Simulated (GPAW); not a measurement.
# Sn2Pt (I4/mmm) in GPAW: further runs

One crystal, Sn2Pt, is run at these levels: PBEsol; tasks: single point.

Program: GPAW 26.7.0. These are calculated values, not measurements. Logs are shortened: lines on timing, memory, paths and dates and some standing lists are left out, and cuts for length are marked. The log counts tension as positive stress, the text compression.

### Step 1. The crystal as given

It takes space group I4/mmm (No. 139, tetragonal). The conventional cell has a = 4.361 Å, b = 4.361 Å, c = 6.425 Å, α = 90.00°, β = 90.00°, γ = 90.00°. Around Pt (site symmetry 4/mmm) lie 8 Sn at 2.71 Å. Around Sn (site symmetry -4m2) lie 4 Pt at 2.71 Å and 4 Sn at 3.08 Å.

### Step 2. Single point, PBEsol, 20.37 Å³/atom

run.py

```python
from ase import Atoms
from ase.dft.bandgap import bandgap
from ase.io import write
from ase.units import GPa
from gpaw import GPAW, PW, setup_paths

setup_paths.insert(0, '.')

atoms = Atoms(['Pt', 'Sn', 'Sn'],
              cell=[[0.0, 3.084, 3.2125],
                    [3.084, 0.0, 3.2125],
                    [3.084, 3.084, 0.0]],
              scaled_positions=[[0.0, 0.0, 0.0],
                                [0.75, 0.75, 0.75],
                                [0.25, 0.25, 0.25]],
              pbc=True)

calc = GPAW(mode=PW(600),
            xc='PBEsol',
            kpts={'size': (7, 7, 7), 'gamma': True},
            occupations={'name': 'fermi-dirac', 'width': 0.05},
            nbands=36,
            convergence={'density': 1e-05, 'energy': 1e-05},
            maxiter=150,
            txt='gpaw.txt')
atoms.calc = calc
energy = atoms.get_potential_energy()
forces = atoms.get_forces()
stress = atoms.get_stress()
calc.write('gs.gpw')
write('result.traj', atoms)
print(f'Energy: {energy:.6f} eV')
print('Forces (eV/A):')
print(forces.round(4))
print('Stress (GPa):', (stress / GPa).round(3))
print('Fermi level:', round(calc.get_fermi_level(), 4), 'eV')
print(f'Gap: {bandgap(calc)[0]:.4f} eV, direct: {bandgap(calc, direct=True)[0]:.4f} eV')
```

Potentials or basis: PAW data sets generated in the run's folder for this functional, pw.

Started as:

```console
$ gpaw-setup -f PBEsol Pt Sn
$ OMP_NUM_THREADS=1 python run.py
```

gpaw.txt:

```text
__  _  _
 | _ |_)|_||  |
 |__||  | ||/\| - 26.7.0

Input parameters:
  mode=PW(ecut=600.0),
  convergence={'density': 1e-05, 'energy': 1e-05},
  kpts=MonkhorstPack(size=(7, 7, 7), gamma=True),
  maxiter=150,
  nbands=36,
  occupations=Occupations(name='fermi-dirac', width=0.05),
  xc=XC(name='PBEsol')

Diagonalizing LCAO Hamiltonian
Converting LCAO to pw mode

                     Sn

            Sn

       Pt

Atoms  # Å, Bohr magnetons
|   | symbol |        x |        y |        z |    initial magnetic moments |
|---|--------|----------|----------|----------|-----------------------------|
| 0 |     Pt | 0.000000 | 0.000000 | 0.000000 | ( 0.0000,  0.0000,  0.0000) |
| 1 |     Sn | 4.626000 | 4.626000 | 4.818750 | ( 0.0000,  0.0000,  0.0000) |
| 2 |     Sn | 1.542000 | 1.542000 | 1.606250 | ( 0.0000,  0.0000,  0.0000) |

Unit cell  # Å
| periodic |        x |        y |        z |  lengths |    angles |
|----------|----------|----------|----------|----------|-----------|
|      yes | 0.000000 | 3.084000 | 3.212500 | 4.453225 | 60.679532 |
|      yes | 3.084000 | 0.000000 | 3.212500 | 4.453225 | 60.679532 |
|      yes | 3.084000 | 3.084000 | 0.000000 | 4.361435 | 58.640936 |

Number of symmetries: 16
Symmetry operations  # r_c * U_cc + t_c -> r_c
|    | kind |            matrix            |
|----|------|------------------------------|
|  0 |  σ   |  1, 0, 0,  1, 0,-1,  1,-1, 0 |
|  1 |  E   |  1, 0, 0,  0, 1, 0,  0, 0, 1 |
|  2 |  C4  |  1, 0,-1,  1, 0, 0,  1,-1, 0 |
|  3 |  σ   |  1, 0,-1,  0, 1,-1,  0, 0,-1 |
|  4 |  σ   |  0, 1, 0,  1, 0, 0,  0, 0, 1 |
|  5 |  C4  |  0, 1, 0,  0, 1,-1, -1, 1, 0 |
|  6 |  C2  |  0, 1,-1,  1, 0,-1,  0, 0,-1 |
|  7 |  σ   |  0, 1,-1,  0, 1, 0, -1, 1, 0 |
|  8 |  C2  |  0,-1, 1,  0,-1, 0,  1,-1, 0 |
|  9 |  σ   |  0,-1, 1, -1, 0, 1,  0, 0, 1 |
| 10 |  S4  |  0,-1, 0,  0,-1, 1,  1,-1, 0 |
| 11 |  C2  |  0,-1, 0, -1, 0, 0,  0, 0,-1 |
| 12 |  C2  | -1, 0, 1,  0,-1, 1,  0, 0, 1 |
| 13 |  S4  | -1, 0, 1, -1, 0, 0, -1, 1, 0 |
| 14 |  i   | -1, 0, 0,  0,-1, 0,  0, 0,-1 |
| 15 |  C2  | -1, 0, 0, -1, 0, 1, -1, 1, 0 |

BZ-sampling:
  Number of BZ points: 343
  Number of IBZ points: 40

  Monkhorst-Pack size: [7, 7, 7]
  Monkhorst-Pack shift: [0, 0, 0]

K-points  # in reciprocal-cell coordinates
|     |                                coordinates |     weight |
|-----|--------------------------------------------|------------|
|   0 | (  0.00000000,   0.00000000,   0.00000000) | 0.00291545 |
|   1 | (  0.14285714,   0.00000000,   0.14285714) | 0.01166181 |
|   2 | (  0.14285714,   0.14285714,   0.00000000) | 0.00583090 |
|   3 | (  0.14285714,   0.14285714,   0.14285714) | 0.02332362 |
|   4 | (  0.14285714,   0.14285714,   0.28571429) | 0.01166181 |
|   5 | (  0.28571429,  -0.14285714,  -0.42857143) | 0.02332362 |
|   6 | (  0.28571429,   0.00000000,   0.28571429) | 0.01166181 |
|   7 | (  0.28571429,   0.14285714,   0.14285714) | 0.02332362 |
|   8 | (  0.28571429,   0.14285714,   0.28571429) | 0.04664723 |
|   9 | (  0.28571429,   0.14285714,   0.42857143) | 0.02332362 |
| ... |                                            |            |
|  39 | (  0.42857143,   0.42857143,   0.42857143) | 0.02332362 |

Plane wave coefficients: 2064
Cutoff: 600.0 eV

Spin-components: 1 (collinear spins)
Bands:           36
Projectors:      18
Spin-degeneracy: 2
Datatype:        complex128

Parallelization:
  kpt:    1
  domain: 1
  band:   1

Density:
  Valence electrons: 44.0
  Components: 1
  Grid points: [27 27 27]
  Charge: 0.0  # |e|

Potential:
  Grid points: [27 27 27]

species:
  Pt:
    name:    Platinum
    Z:       78.0
    valence: 16
    core:    62
    charge:  0.0  # [|e|]
    compensation charges:
      type: gauss
      rc: 0.41  # [Å]
      lmax: 2
    cutoffs:
      filter: 2.26  # [Å]
      core: 2.26  # [Å]
    projectors
    | kind |    occ | energy [eV] | rcut [Å] |
    |------|--------|-------------|----------|
    |   6s |  1.000 |      -5.666 |    1.307 |
    |   5p |  6.000 |     -56.073 |    1.371 |
    |   6p |  0.000 |      -0.783 |    1.371 |
    |   5d |  9.000 |      -6.179 |    1.307 |
    |    s |        |      21.545 |    1.307 |
    |    d |        |      21.032 |    1.307 |

    Using partial waves for Pt as LCAO basis

  Sn:
    name:    Tin
    Z:       50.0
    valence: 14
    core:    36
    charge:  0.0  # [|e|]
    compensation charges:
      type: gauss
      rc: 0.38  # [Å]
      lmax: 2
    cutoffs:
      filter: 2.23  # [Å]
      core: 2.35  # [Å]
    projectors
    | kind |    occ | energy [eV] | rcut [Å] |
    |------|--------|-------------|----------|
    |   5s |  2.000 |     -10.584 |    1.201 |
    |   5p |  2.000 |      -3.711 |    1.270 |
    |   4d | 10.000 |     -25.798 |    1.185 |
    |    s |        |      16.628 |    1.201 |
    |    p |        |      23.501 |    1.270 |
    |    d |        |       1.413 |    1.185 |

    Using partial waves for Sn as LCAO basis

Reference energy: -836107.397692  # eV

eigensolver:
  PPCG
  Converge bands: occupied
  niter=2

density mixing:
  MSR1-Mixer
  Pratt-step length: 0.05
  Maximum mixing coefficient: 0.75
  Old densities: 10
  SVD Regularization: 0.005
  Good broyden scale: 1.0
  Trust region scale: 1.0
  Backstep threshold: 4.0
  History deletion threshold: 6.0
  Fourier metric: weight=20.0, sigma=0.015

occupation numbers:
  Fermi-Dirac:
    width: 0.0500  # eV

poisson solver:
  ecut: 4800.0  # eV

xc functional:
  name: PBEsol with 2 nearest neighbor stencil

convergence criteria:
- Maximum integral of absolute [dens]ity change: 1e-05 electrons / valence electron
- Maximum [total energy] change in last 3 cyles: 1e-05 eV / valence electron
- Maximum integral of absolute [eigenst]ate change: 4e-08 eV^2 / valence electron
maximum number of iterations: 150

SCF iterations
|iter     | |      energy | eigst |  dens |
|---------|-|-------------|-------|-------|
|iter:   1| |  -17.921482 | +0.44 |       |
|iter:   2| |  -17.872329 | -1.64 | -1.30 |
|iter:   3| |  -17.413190 | -1.93 | -1.33 |
|iter:   4| |  -17.393306 | -2.79 | -2.06 |
|iter:   5| |  -17.385421 | -3.59 | -2.17 |
|iter:   6| |  -17.385642 | -4.13 | -2.69 |
|iter:   7| |  -17.385669c| -5.88 | -3.92 |
|iter:   8| |  -17.385666c| -6.70 | -4.05 |
|iter:   9| |  -17.385666c| -7.67c| -4.67 |
|iter:  10| |  -17.385666c| -8.82c| -5.76c|

Converged in 10 steps
Energy contributions relative to reference atoms: (reference = -836107.397692)

Energy contributions:
  Kinetic:          23.202849
  Coulomb:         -20.019614
  Zero:             -0.633879
  External:          0.000000
  Xc:              -19.929261
  Entropy:          -0.011522
  Spinorbit:         0.000000
  ----------------------------
  Free energy:     -17.391427
  Extrapolated:    -17.385666

dipole moment: (-21.234614, -21.234614, -22.119390)  # |e|*Ang

Fermi level: 10.239
Eigenvalues  # (at kpt = [0.000, 0.000, 0.000])
| band index |      eig [eV] | occ [0-2] |
|------------|---------------|-----------|
|          0 |       -43.495 |     2.000 |
|        ... |               |           |
|         12 |       -11.400 |     2.000 |
|         13 |        -2.435 |     2.000 |
|         14 |         4.244 |     2.000 |
|         15 |         4.244 |     2.000 |
|         16 |         4.342 |     2.000 |
|         17 |         6.037 |     2.000 |
[... 8 lines left out ...]
|         26 |        13.825 |     0.000 |
|         27 |        14.288 |     0.000 |
|        ... |               |           |
|         35 |        27.133 |     0.000 |

No gap
No difference between direct/indirect transitions

Forces  # eV/Ang
|        x |        y |       z |
|----------|----------|---------|
|  0.00000 |  0.00000 | 0.00000 |  # Pt   0
|  0.00000 | -0.00000 | 0.00000 |  # Sn   1
| -0.00000 | -0.00000 | 0.00000 |  # Sn   2

Stress tensor  # eV/Ang^3
|         x |         y |         z |
|-----------|-----------|-----------|
| -0.082293 |  0.000000 | -0.000000 |
|  0.000000 | -0.082293 |  0.000000 |
| -0.000000 |  0.000000 | -0.072720 |

# Writing to gs.gpw (mode='')
```

Wall time 42 s (1 thread of Intel Xeon 6975P-C (Granite Rapids), shared host); peak memory 0.22 GiB.

Results:

```yaml
Free_energy: -17.3914 eV
Pressure: 12.7 GPa
Band_gap_on_the_k_mesh: none (metal or under the smearing width)
```

Caveat: the density grid can change from cell to cell, which puts small steps into energies and stress.

### Step 3. Single point, PBEsol, 21.23 Å³/atom

Edit run.py of step 2 so:

```diff
@@ -9,5 +9,5 @@
 atoms = Atoms(['Pt', 'Sn', 'Sn'],
-              cell=[[0.0, 3.084, 3.2125],
-                    [3.084, 0.0, 3.2125],
-                    [3.084, 3.084, 0.0]],
+              cell=[[0.0, 3.14825, 3.2125],
+                    [3.14825, 0.0, 3.2125],
+                    [3.14825, 3.14825, 0.0]],
               scaled_positions=[[0.0, 0.0, 0.0],
```

Potentials or basis: PAW data sets generated in the run's folder for this functional, pw.

Started as:

```console
$ gpaw-setup -f PBEsol Pt Sn
$ OMP_NUM_THREADS=1 python run.py
```

Wall time 41 s (1 thread of Intel Xeon 6975P-C (Granite Rapids), shared host); peak memory 0.23 GiB.

Results (log left out):

* Free energy: -17.5519 eV
* Pressure: 6.5 GPa
* Band gap on the k mesh: none (metal or under the smearing width)

Caveat: the density grid can change from cell to cell, which puts small steps into energies and stress.
